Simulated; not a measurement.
LaNi$_{5}$ in the program, settings compared

Launch command:

```bash
dft run input.yaml --threads 1 --pin off --max-ram 2560MiB --backend cpu --events-out ev --progress --plain --runs-dir out
```

input.yaml:

```yaml
crystal:
  lattice:
    - [4.98447426, 0.0, 0.0]
    - [-2.49223713, 4.31668201, 0.0]
    - [0.0, 0.0, 3.95416394]
  atoms:
    - { symbol: Ni, position: [0.3333, 0.6667, 0.0] }
    - { symbol: Ni, position: [0.6666, 0.3333, 0.0] }
    - { symbol: Ni, position: [0.5, 0.0, 0.5] }
    - { symbol: Ni, position: [0.5, 0.5, 0.5] }
    - { symbol: Ni, position: [0.0, 0.5, 0.5] }
    - { symbol: La, position: [0.0, 0.0, 0.0] }
  symmetry: { tolerance: 0.0003 }
kpoints:
  mp_grid: { grid: [4, 4, 5], shift: [0, 0, 0] }
magnetization:
  spin_polarized: false
scf:
  occupations: { method: fermi_dirac }
hamiltonian:
  pseudopotentials: { kind: paw }
  xc: r2scan
basis:
  ecutwfc: 500
output:
  forces: true
  stress: true
  eigenvalues: true
```

Origin of the cell: a database entry, scaled a little.

The smearing width isn't typed, so it takes its default of 0.1 eV.

Output of this run (shortened):

```
Warning: the atoms were moved onto the symmetric positions of the space group found under crystal.symmetry.tolerance 3.0e-4 (fractional; no operation is sought that the atoms, as they stand i […]
Pseudopotentials: kind: paw
Pseudopotential: Ni, paw, valence charge 18, recommended cutoff 500 eV (meta_gga), Ni.paw
Pseudopotential: La, paw, valence charge 11, recommended cutoff 500 eV (meta_gga), La.paw
Functional definition: r2SCAN
  exchange = r2scan_x(k0 = k0, k1 = k1, a1 = a1)
  correlation = r2scan_c
Crystal: 6 atoms, lattice volume = 85.079 Å³
Basis set: ecut = 500 eV, 2157 PW (Γ), exchange–correlation on 160×160×120 points (64 copies of the dense FFT grid, shifted against one another)
Bands: 61, of which v1, the nominal top of the filled ones, is band 51 counted from 1 (50 counted from 0)
Symmetry: 24 space group operations
[… 8 lines left out …]
Initial density: superposition of atomic densities (neutral atoms: chi_scale 0, normalization atom), corrected by the library's trained network
Functional: x = r2scan, c = r2scan; τ floored in thin density (d = 2e-4 eV/Å³)
SCF iter   1: F=—  HF=-35492.279859 eV  Δρ=3.51e-2  dr2=9.44e-1  dr2_τ=1.92e-1  defer=2
SCF iter   2: F=—  HF=-35492.579516 eV  Δρ=2.11e-2  dr2=1.68e-1  dr2_τ=7.18e-3  defer=16
SCF iter   3: F=—  HF=-35492.552343 eV  Δρ=1.45e-2  dr2=1.99e-1  dr2_τ=4.33e-4  defer=16
SCF iter   4: F=—  HF=-35492.544058 eV  Δρ=1.78e-2  dr2=2.34e-1  dr2_τ=8.73e-4  defer=14
SCF iter   5: F=—  HF=-35492.528860 eV  Δρ=6.57e-3  dr2=1.93e-2  dr2_τ=1.78e-4  defer=14
[… 2 lines left out …]
SCF iter   8: F=—  HF=-35492.530785 eV  Δρ=2.52e-3  dr2=4.65e-3  dr2_τ=2.29e-5  defer=14
SCF iter   9: F=—  HF=-35492.530399 eV  Δρ=6.79e-4  dr2=3.23e-4  dr2_τ=1.69e-6  defer=14
SCF iter  10: F=—  HF=-35492.530377 eV  Δρ=6.54e-5  dr2=3.30e-6  dr2_τ=2.45e-8  defer=14
SCF iter  11: F=—  HF=-35492.530367 eV  Δρ=5.79e-5  dr2=2.19e-6  dr2_τ=6.59e-9  defer=14
SCF iter  12: F=-35492.530367 eV  HF=-35492.530367 eV  Δρ=7.56e-6  dr2=3.86e-8  dr2_τ=2.16e-10
SCF 1 converged in 12 iterations: F = -35492.530367 eV  dr2 = 3.86e-8
SCF converged after 12 iterations
Free energy (F): -35492.530367 eV
Harris-Foulkes:  -35492.530367 eV  (|F-HF|=3.43e-8)
Internal energy: -35492.309548 eV  (E = F + TS)
E sigma→0 (E₀):  -35492.419958 eV
Entropy (-TS):   -0.220819 eV (-36.803 meV/atom)
Fermi energy:    16.081455 eV
--- Per-component energies (eV) ---
  E_band       = -1673.328021
  E_kinetic    = 1611.887567
  E_local      = -21352.429219  (includes V_loc(G=0)·N_el)
  E_nonlocal   = 3302.569426
  E_hartree    = 9170.414822
  E_xc         = -526.093117
  E_vxc        = -745.666606  (∫ρ·V_xc dr)
  E_paw        = -13667.271024  (= ΣΔE_a)
  E_vpaw       = -2882.445135  (= ΣTr[D̂ρ^β])
  E_aug_tail   = 0.001161  (compensation charges beyond the density's cutoff)
  E_vtau       = 51.918229  (kinetic-family band-sum trace: ∫τ·v_τ [+ j·A + Jᵃ·Aᵃ] dr)
  E_ewald      = -14029.957334
  E_core_change = -1.431831  (= ΣΔE_core)
  E_smearing   = -0.220819  (= −TS)
  Σ components = -35492.530367   (vs F -35492.530367, Δ=0.00e0)
--- Forces (eV/Å), atoms counted from 1 ---
  atom   1  Ni    -0.000000     0.000000     0.000000
  atom   2  Ni     0.000000     0.000000     0.000000
  atom   3  Ni     0.000000     0.000000     0.000000
  atom   4  Ni     0.000000     0.000000     0.000000
  atom   5  Ni     0.000000    -0.000000     0.000000
  atom   6  La     0.000000    -0.000000     0.000000
  max |Σ_I F_I| component: 4.63e-18 eV/Å
--- Stress (GPa, compression-positive) ---
       -2.412699       0.000000       0.000000
        0.000000      -2.412699       0.000000
        0.000000       0.000000      -3.261585
  P = ⅓ Tr σ = -2.6957 GPa (-26.957 kbar)
```

The same input was run again with these changes:

1. `scf.lower_state_search` default → light
2. `basis.xc_grid` default → 4; `kpoints.mp_grid.grid` [4, 4, 5] → [2, 2, 2]
3. `scf.initial_density.chi_scale` default → 0.3; `magnetization` { spin_polarized: false } → { spin_polarized: true } (starts: flip); typed moments: none
4. `kpoints.mp_grid.grid` [4, 4, 5] → [6, 6, 8]

| run | end | SCF iterations | P (GPa) | max force component (eV/Å) | moment (μB) | ΔE(σ→0) (meV/atom) |
| --- | --- | --- | --- | --- | --- | --- |
| base | converged | 12 | -2.70 | 0.000 | – | 0 |
| 1 | converged | 12 | -2.70 | 0.000 | – | 0.00 |
| 2 | converged | 14 | -2.12 | 0.000 | – | 43.31 |
| 3 | converged | 23 | -1.83 | 0.000 | 1.73 | -18.32 |
| 4 | converged | 12 | -2.63 | 0.000 | – | 5.14 |

Energies are compared only where functional, datasets, charge and starting cell are the same.

Not properties of the system: run 2 (too coarse or loose: `kpoints.mp_grid.grid` = [2, 2, 2]).

Caveats of the base run: no spin polarisation, so a magnetic state may lie lower; no spin-orbit coupling, though heavy elements are present; the k mesh is coarse if the cell is a metal.

Run 3: one start, so the magnetic state may not be the lowest; spin is on but no moment was typed.

The base run took 5.3 s of wall time on 1 CPU thread(s) of a shared host, from the program's own first density.
